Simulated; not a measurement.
# Clamped-ion strain scan in TiSi2

These are results of DFT PBE, scalar-relativistic, plane waves, PAW, not measurements. The runs took a 420 eV cutoff, a Γ-centred 14×14×14 mesh and Gaussian smearing (0.15 eV). No spin polarisation. Energies are free energies at this smearing, counted from the undisturbed cell; pressure is positive in compression.

Zero of the scan (relaxed at this level; this form isn't the usual structure):

```yaml
crystal:
  lattice:
    - [1.77380, -6.78034, 0.00000]
    - [1.77380, 6.78034, 0.00000]
    - [0.00000, 0.00000, 3.57922]
  atoms:
    - { symbol: Ti, position: [0.89682, 0.10318, 0.75000] }
    - { symbol: Ti, position: [0.10318, 0.89682, 0.25000] }
    - { symbol: Si, position: [0.55915, 0.44085, 0.75000] }
    - { symbol: Si, position: [0.44085, 0.55915, 0.25000] }
    - { symbol: Si, position: [0.24983, 0.75017, 0.75000] }
    - { symbol: Si, position: [0.75017, 0.24983, 0.25000] }
```

The cell is strained by ε times the Voigt pattern (0, 1, 0, 0, 0, 0) (xx, yy, zz, yz, xz, xy; engineering shear) with fractional coordinates fixed. The cell is metallic on the mesh throughout.

Question: Over the sampled range (-0.0600 to 0.0600), is the undisturbed cell the lowest point?

Answer: Yes, every other sampled point lies higher.

Question: Which end lies higher in energy, -0.0600 or +0.0600?

Answer: -0.0600: 44.6 against 33.0.

The scan:

```tsv
ε	ΔE (meV/atom)
-0.0600	44.6
-0.0450	24.2
-0.0300	10.3
-0.0150	2.5
0.0000	0.0
0.0150	2.3
0.0300	8.8
0.0450	19.2
0.0525	25.7
0.0600	33.0
```

Cost: 10 runs of about 3.9 core-minutes in all, on AMD EPYC 9R45 (Zen 5) (shared hosts).